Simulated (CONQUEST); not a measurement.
Crystal: LaBiSe2O.

```
CELL_PARAMETERS angstrom
4.15404 0.00000 0.00000
0.00000 4.15404 0.00000
0.00000 0.00000 14.84367
ATOMIC_POSITIONS crystal
Bi 0.00000 0.50000 0.36734
Bi 0.50000 0.00000 0.63266
La 0.00000 0.50000 0.91834
La 0.50000 0.00000 0.08167
Se 0.00000 0.50000 0.60668
Se 0.50000 0.00000 0.39332
Se 0.00000 0.50000 0.18844
Se 0.50000 0.00000 0.81156
O 0.50000 0.50000 0.00000
O 0.00000 0.00000 0.00000
```

The cell comes from a database or a generator and needn't be the stable form of this composition.

Base run:

| Quantity | Value |
| --- | --- |
| Program | CONQUEST 1.3 |
| Functional | PBE |
| Potentials or basis | PseudoDojo NC PBE, SZ, grid cutoff 150 Ha |
| k mesh | 6 × 6 × 2 |
| Occupations | fermi-dirac, width 0.05 eV |
| Spin | no spin polarisation |

Its results: band gap on the k mesh 0.64 eV, indirect (least direct gap 0.83 eV); pressure 5.4 GPa; largest force 1.214 eV/Å.

Problem. The run is repeated on the same cell with these changes: potentials or basis from PseudoDojo NC PBE, SZ, grid cutoff 150 Ha to PseudoDojo NC PBE, DZP, grid cutoff 150 Ha. What comes out?

Solution. Band gap on the k mesh 0.60 eV, indirect (least direct gap 0.80 eV); pressure 2.9 GPa; largest force 0.883 eV/Å.

Caveats: spin-orbit coupling is left out, which as a rule narrows the gap of such compounds by several tenths of an eV; the basis of atomic orbitals isn't converged, which shifts pressures, moduli and gaps; the atomic basis is small (some runs); forces of over 1 eV/Å show positions far from the minimum, so gaps and moduli don't describe the material at rest (some runs).

A k mesh can miss the band edges.

Of two timed runs behind this (PBE single point), the shorter needed 4.6 min of wall time and the longer 13 min, on one thread of AMD EPYC 7R43 (Zen 3). Launch command: `OMP_NUM_THREADS=1 Conquest`. The hosts were shared, so the times are rough.
